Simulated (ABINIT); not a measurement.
# AlP (F-43m) in ABINIT: further runs

One crystal, AlP, is run at these levels: LDA; tasks: relaxation of cell and atoms, single point.

Everything below comes from runs of ABINIT 10.8.3 (patched build). Logs are shortened: lines on timing, memory, paths and dates and some standing lists are left out, and cuts for length are marked. The log counts tension as positive stress, the text compression.

## 1. Starting point

The structure is cubic, space group F-43m (No. 216). Conventional cell: a = 5.451 Å, b = 5.451 Å, c = 5.451 Å, α = 90.00°, β = 90.00°, γ = 90.00°. P (site symmetry -43m) is surrounded by 4 Al at 2.36 Å. Around Al (site symmetry -43m) lie 4 P at 2.36 Å.

## 2. Relaxation of cell and atoms, LDA

The input, run.abi:

```
# Pseudopotentials
pp_dirpath "./"
pseudos "P.upf, Al.upf"

# Structure
acell 3*1.0 Angstrom
rprim
     0.0000000000     2.7255000000     2.7255000000
     2.7255000000     0.0000000000     2.7255000000
     2.7255000000     2.7255000000     0.0000000000
ntypat 2
znucl 15 13
natom 2
typat 1 2
chkprim 0
chksymtnons 0
tolsym 1.0e-6
xred
            3/4            3/4            3/4
            0.0            0.0            0.0

# Plane-wave basis
ecut 24.0
ecutsm 0.5

# k points
kptopt 1
ngkpt 6 6 6
nshiftk 1
shiftk 0.0 0.0 0.0

# Exchange and correlation
ixc 7

# Bands and occupations
nband 8
occopt 3
tsmear 0.05 eV

# SCF cycle
nstep 80
tolvrs 1.0e-12

# Output
iomode 3
prteig 0
prtebands 0
prtwf 0
prtden 0

# Relaxation
ionmov 2
optcell 2
ntime 50
tolmxf 2.0e-5
dilatmx 1.08
```

Potentials or basis: PseudoDojo NC SR LDA v0.4.1 standard.

Launch:

```bash
abinit run.abi > log 2>&1
```

run.abo:

```text
.Version 10.8.3 of ABINIT
 Symmetries : space group F-4 3 m (#216); Bravais cF (face-center cubic)
================================================================================
 Values of the parameters that define the memory need of the present run
     intxc =       0    ionmov =       2      iscf =       7    lmnmax =       6
     lnmax =       6     mgfft =      36  mpssoang =       3    mqgrid =    3001
     natom =       2  nloc_mem =       1    nspden =       1   nspinor =       1
    nsppol =       1      nsym =      24    n1xccc =    2501    ntypat =       2
    occopt =       3   xclevel =       1
       mpw =        1952          nfft =       46656          nkpt =          16
================================================================================
================================================================================

--------------------------------------------------------------------------------
------------- Echo of variables that govern the present computation ------------
--------------------------------------------------------------------------------
 -outvars: echo values of preprocessed input variables --------
            acell      1.8897261259E+00  1.8897261259E+00  1.8897261259E+00 Bohr
              amu      3.09737620E+01  2.69815390E+01
          chkprim           0
      chksymtnons           0
          dilatmx      1.08000000E+00
             ecut      2.40000000E+01 Hartree
           ecutsm      5.00000000E-01 Hartree
           ionmov           2
              ixc           7
         kptrlatt        6    0    0      0    6    0      0    0    6
          kptrlen      4.37030052E+01
            natom           2
            nband           8
            ngfft          36      36      36
             nkpt          16
            nstep          80
             nsym          24
            ntime          50
           ntypat           2
           occopt           3
          optcell           2
           prtden           0
        prtebands           0
           prteig           0
            prtwf           0
            rprim      0.0000000000E+00  2.7255000000E+00  2.7255000000E+00
                       2.7255000000E+00  0.0000000000E+00  2.7255000000E+00
                       2.7255000000E+00  2.7255000000E+00  0.0000000000E+00
          spgroup         216
           tolmxf      2.00000000E-05
           tolsym      1.00000000E-06
           tolvrs      1.00000000E-12
           tsmear      1.83746611E-03 Hartree
            typat      1  2
           xangst      4.0882500000E+00  4.0882500000E+00  4.0882500000E+00
                       0.0000000000E+00  0.0000000000E+00  0.0000000000E+00
            xcart      7.7256728342E+00  7.7256728342E+00  7.7256728342E+00
                       0.0000000000E+00  0.0000000000E+00  0.0000000000E+00
             xred      7.5000000000E-01  7.5000000000E-01  7.5000000000E-01
                       0.0000000000E+00  0.0000000000E+00  0.0000000000E+00
            znucl       15.00000   13.00000

================================================================================

 chkinp: Checking input parameters for consistency.

================================================================================
== DATASET  1 ==================================================================

--- !DatasetInfo
iteration_state: {dtset: 1, }
dimensions: {natom: 2, nkpt: 16, mband: 8, nsppol: 1, nspinor: 1, nspden: 1, mpw: 1952, }
cutoff_energies: {ecut:  24.0, pawecutdg:  -1.0, }
electrons: {nelect:   8.00000000E+00, charge:   0.00000000E+00, occopt:   3.00000000E+00, tsmear:   1.83746611E-03, }
meta: {optdriver: 0, ionmov: 2, optcell: 2, iscf: 7, paral_kgb: 0, }
...

 Exchange-correlation functional for the present dataset will be:
  LDA: Perdew-Wang 92 LSD fit to Ceperley-Alder data - ixc=7
  J.P.Perdew and Y.Wang, PRB 45, 13244 (1992)

 Real(R)+Recip(G) space primitive vectors, cartesian coordinates (Bohr,Bohr^-1):
 R(1)=  0.0000000  5.1504486  5.1504486  G(1)= -0.0970789  0.0970789  0.0970789
 R(2)=  5.1504486  0.0000000  5.1504486  G(2)=  0.0970789 -0.0970789  0.0970789
 R(3)=  5.1504486  5.1504486  0.0000000  G(3)=  0.0970789  0.0970789 -0.0970789
 Unit cell volume ucvol=  2.7325314E+02 bohr^3
 Angles (23,13,12)=  6.00000000E+01  6.00000000E+01  6.00000000E+01 degrees

 getcut: wavevector=  0.0000  0.0000  0.0000  ngfft=  36  36  36
         ecut(hartree)=     27.994   => boxcut(ratio)=   2.07514

--- Pseudopotential description ------------------------------------------------
- pspini: atom type   1  psp file is ./P.upf
  15.00000   5.00000  180309                  znucl, zion, pspdat
12 -1012 2 -1 1298                            pspcod,pspxc,lmax,lloc,mmax
     nproj     2     2     2

- pspini: atom type   2  psp file is ./Al.upf
  13.00000   3.00000  180309                  znucl, zion, pspdat
12 -1012 2 -1 1854                            pspcod,pspxc,lmax,lloc,mmax
     nproj     2     2     2

   6.08481930E+01                                ecore*ucvol(ha*bohr**3)
--------------------------------------------------------------------------------

================================================================================

=== [ionmov= 2] Broyden-Fletcher-Goldfarb-Shanno method (forces)
================================================================================

--- Iteration: ( 1/50) Internal Cycle: (1/1)
--------------------------------------------------------------------------------

---SELF-CONSISTENT-FIELD CONVERGENCE--------------------------------------------

--- !BeginCycle
iteration_state: {dtset: 1, itime: 1, icycle: 1, }
solver: {iscf: 7, nstep: 80, nline: 4, wfoptalg: 0, }
tolerances: {tolvrs: 1.00E-12, }
...

     iter   Etot(hartree)      deltaE(h)  residm     vres2
 ETOT  1  -9.3428579808319    -9.343E+00 4.968E-02 6.943E+01
 ETOT  2  -9.3610289000485    -1.817E-02 2.398E-03 4.051E+00
 ETOT  3  -9.3618146275165    -7.857E-04 1.347E-03 6.600E-02
 ETOT  4  -9.3618204997011    -5.872E-06 1.205E-04 1.909E-03
 ETOT  5  -9.3618206415174    -1.418E-07 6.762E-05 1.530E-05
 ETOT  6  -9.3618206427764    -1.259E-09 6.305E-06 6.556E-07
 ETOT  7  -9.3618206428165    -4.020E-11 3.831E-06 7.368E-09
 ETOT  8  -9.3618206428175    -9.805E-13 3.692E-07 1.033E-10
 ETOT  9  -9.3618206428175     1.421E-14 2.321E-07 4.153E-13

 At SCF step    9       vres2   =  4.15E-13 < tolvrs=  1.00E-12 =>converged.

 Cartesian components of stress tensor (hartree/bohr^3)
  sigma(1 1)=  3.85261463E-05  sigma(3 2)=  0.00000000E+00
  sigma(2 2)=  3.85261463E-05  sigma(3 1)=  0.00000000E+00
  sigma(3 3)=  3.85261463E-05  sigma(2 1)=  0.00000000E+00

--- !ResultsGS
iteration_state: {dtset: 1, itime: 1, icycle: 1, }
comment   : Summary of ground state results
lattice_vectors:
- [  0.0000000,   5.1504486,   5.1504486, ]
- [  5.1504486,   0.0000000,   5.1504486, ]
- [  5.1504486,   5.1504486,   0.0000000, ]
lattice_lengths: [   7.28383,    7.28383,    7.28383, ]
lattice_angles: [ 60.000,  60.000,  60.000, ] # degrees, (23, 13, 12)
lattice_volume:   2.7325314E+02
convergence: {deltae:  1.421E-14, res2:  4.153E-13, residm:  2.321E-07, diffor: null, }
etotal    :  -9.36182064E+00
entropy   :   0.00000000E+00
fermie    :   1.78390683E-01
cartesian_stress_tensor: # hartree/bohr^3
- [  3.85261463E-05,   0.00000000E+00,   0.00000000E+00, ]
- [  0.00000000E+00,   3.85261463E-05,   0.00000000E+00, ]
- [  0.00000000E+00,   0.00000000E+00,   3.85261463E-05, ]
pressure_GPa:  -1.1335E+00
xred      :
- [  7.5000E-01,   7.5000E-01,   7.5000E-01,  P]
- [  0.0000E+00,   0.0000E+00,   0.0000E+00, Al]
cartesian_forces: # hartree/bohr
- [ -0.00000000E+00,  -0.00000000E+00,  -0.00000000E+00, ]
- [ -0.00000000E+00,  -0.00000000E+00,  -0.00000000E+00, ]
force_length_stats: {min:   0.00000000E+00, max:   0.00000000E+00, mean:   0.00000000E+00, }
[... 295 lines left out ...]
 Cartesian coordinates (xcart) [bohr]
  7.69228872724886E+00  7.69228872724886E+00  7.69228872724886E+00
  0.00000000000000E+00  0.00000000000000E+00  0.00000000000000E+00
 Reduced coordinates (xred)
  7.50000000000000E-01  7.50000000000000E-01  7.50000000000000E-01
  0.00000000000000E+00  0.00000000000000E+00  0.00000000000000E+00
 Cartesian forces (fcart) [Ha/bohr]; max,rms= 0.00000E+00 0.00000E+00 (free atoms)
 -0.00000000000000E+00 -0.00000000000000E+00 -0.00000000000000E+00
 -0.00000000000000E+00 -0.00000000000000E+00 -0.00000000000000E+00
 Gradient of E wrt nuclear positions in reduced coordinates (gred)
  0.00000000000000E+00  0.00000000000000E+00  0.00000000000000E+00
  0.00000000000000E+00  0.00000000000000E+00  0.00000000000000E+00
 Scale of Primitive Cell (acell) [bohr]
  7.25235936251001E+00  7.25235936251001E+00  7.25235936251001E+00
 Real space primitive translations (rprimd) [bohr]
  0.00000000000000E+00  5.12819248483258E+00  5.12819248483258E+00
  5.12819248483258E+00  0.00000000000000E+00  5.12819248483258E+00
  5.12819248483258E+00  5.12819248483258E+00  0.00000000000000E+00
 Unitary Cell Volume (ucvol) [Bohr^3]=  2.69726085374411E+02
 Angles (23,13,12)= [degrees]
  6.00000000000000E+01  6.00000000000000E+01  6.00000000000000E+01
 Lengths [Bohr]
  7.25235936251001E+00  7.25235936251001E+00  7.25235936251001E+00
 Stress tensor in cartesian coordinates (strten) [Ha/bohr^3]
  5.94132143710933E-09  0.00000000000000E+00  0.00000000000000E+00
  0.00000000000000E+00  5.94132143689249E-09  0.00000000000000E+00
  0.00000000000000E+00  0.00000000000000E+00  5.94132143732617E-09
 Total energy (etotal) [Ha]= -9.36188937249416E+00

 Difference of energy with previous step (new-old):
           Absolute (Ha)=-1.02210E-08
           Relative     =-1.09177E-09

 At Broyd/MD step   4, gradients are converged :
  max grad (force/stress) = 5.9413E-07 < tolmxf= 2.0000E-05 ha/bohr (free atoms)

================================================================================

 ----iterations are completed or convergence reached----

 Mean square residual over all n,k,spin=   94.028E-16; max=  66.056E-14
 reduced coordinates (array xred) for    2 atoms
       0.750000000000      0.750000000000      0.750000000000
       0.000000000000      0.000000000000      0.000000000000
 rms dE/dt=  0.0000E+00; max dE/dt=  0.0000E+00; dE/dt below (all hartree)
    1       0.000000000000      0.000000000000      0.000000000000
    2       0.000000000000      0.000000000000      0.000000000000

 cartesian coordinates (angstrom) at end:
    1      4.07058389138461     4.07058389138461     4.07058389138461
    2      0.00000000000000     0.00000000000000     0.00000000000000

 cartesian forces (hartree/bohr) at end:
    1     -0.00000000000000    -0.00000000000000    -0.00000000000000
    2     -0.00000000000000    -0.00000000000000    -0.00000000000000
 frms,max,avg= 0.0000000E+00 0.0000000E+00   0.000E+00  0.000E+00  0.000E+00 h/b

 cartesian forces (eV/Angstrom) at end:
    1     -0.00000000000000    -0.00000000000000    -0.00000000000000
    2     -0.00000000000000    -0.00000000000000    -0.00000000000000
 frms,max,avg= 0.0000000E+00 0.0000000E+00   0.000E+00  0.000E+00  0.000E+00 e/A
 length scales=  7.252359362510  7.252359362510  7.252359362510 bohr
              =  3.837783297316  3.837783297316  3.837783297316 angstroms
 Fermi (or HOMO) energy (hartree) =   0.18216   Average Vxc (hartree)=  -0.34238
 Eigenvalues (hartree) for nkpt=  16  k points:
 kpt#   1, nband=  8, wtk=  0.00463, kpt=  0.0000  0.0000  0.0000 (reduced coord)
  -0.27084    0.15610    0.15610    0.15610    0.27518    0.32136    0.32136    0.32136
      occupation numbers for kpt#   1
   2.00000    2.00000    2.00000    2.00000    0.00000    0.00000    0.00000    0.00000
 prteigrs : prtvol=0 or 1, do not print more k-points.

--- !EnergyTerms
iteration_state     : {dtset: 1, itime: 4, icycle: 1, }
comment             : Components of total free energy in Hartree
kinetic             :  3.41971558848992E+00
hartree             :  9.05532520289123E-01
xc                  : -3.18028607232104E+00
Ewald energy        : -8.77226187164971E+00
psp_core            :  2.25592541126955E-01
local_psp           : -3.46867233254251E+00
non_local_psp       :  1.50849025523951E+00
internal            : -9.36188937136775E+00
'-kT*entropy'       : -1.12640861967080E-09
total_energy        : -9.36188937249416E+00
total_energy_eV     : -2.54749987707083E+02
band_energy         : -7.61772920497070E-02
...

 Cartesian components of stress tensor (hartree/bohr^3)
  sigma(1 1)=  5.94132144E-09  sigma(3 2)=  0.00000000E+00
  sigma(2 2)=  5.94132144E-09  sigma(3 1)=  0.00000000E+00
  sigma(3 3)=  5.94132144E-09  sigma(2 1)=  0.00000000E+00

-Cartesian components of stress tensor (GPa)         [Pressure= -1.7480E-04 GPa]
- sigma(1 1)=  1.74799712E-04  sigma(3 2)=  0.00000000E+00
- sigma(2 2)=  1.74799712E-04  sigma(3 1)=  0.00000000E+00
- sigma(3 3)=  1.74799712E-04  sigma(2 1)=  0.00000000E+00

== END DATASET(S) ==============================================================
================================================================================

 -outvars: echo values of variables after computation  --------
            acell      7.2523593625E+00  7.2523593625E+00  7.2523593625E+00 Bohr
           etotal     -9.3618893725E+00
            fcart     -0.0000000000E+00 -0.0000000000E+00 -0.0000000000E+00
                      -0.0000000000E+00 -0.0000000000E+00 -0.0000000000E+00
            rprim      0.0000000000E+00  7.0710678119E-01  7.0710678119E-01
                       7.0710678119E-01  0.0000000000E+00  7.0710678119E-01
                       7.0710678119E-01  7.0710678119E-01  0.0000000000E+00
           strten      5.9413214371E-09  5.9413214369E-09  5.9413214373E-09
                       0.0000000000E+00  0.0000000000E+00  0.0000000000E+00
           xangst      4.0705838914E+00  4.0705838914E+00  4.0705838914E+00
                       0.0000000000E+00  0.0000000000E+00  0.0000000000E+00
             xred      7.5000000000E-01  7.5000000000E-01  7.5000000000E-01
                       0.0000000000E+00  0.0000000000E+00  0.0000000000E+00
 Calculation completed.
```

Run time: 38 s. Hardware: 1 thread of Intel Xeon at 2.70GHz, shared host; peak memory 0.07 GiB.

Results:

```
Free energy                            : -254.7500 eV
Relaxed volume                         : 19.98 Å³/atom
Relaxed cell                           : a = 3.838 Å, b = 3.838 Å, c = 3.838 Å, α = 60.00°, β = 60.00°, γ = 60.00°
Space group after relaxing (to 0.05 Å) : F-43m (No. 216)
Energy gained by relaxing              : 0.9 meV/atom
Ionic steps                            : 4
Pressure after relaxing                : 0.0 GPa
Band gap on the k mesh                 : 1.42 eV, indirect (least direct gap 3.24 eV)
```

Step by step:
| step | energy change (eV) | largest force (eV/Å) | pressure (GPa) | volume (Å³) |
| --- | --- | --- | --- | --- |
| 1 | 0.0000 | 0.0000 | -1.13 | 40.49 |
| 2 | -0.0009 | 0.0000 | -0.84 | 40.35 |
| 3 | -0.0019 | 0.0000 | 0.01 | 39.96 |
| 4 | -0.0019 | 0.0000 | 0.00 | 39.97 |

Final structure:
```
P Al
1.0
     0.00000    2.71372    2.71372
     2.71372    0.00000    2.71372
     2.71372    2.71372    0.00000
P Al
1 1
Direct
  0.75000 0.75000 0.75000
  0.00000 0.00000 0.00000
```

A k mesh can miss the band edges. Zero-point motion and thermal expansion aren't in these numbers.

[end of part 1 of 2]
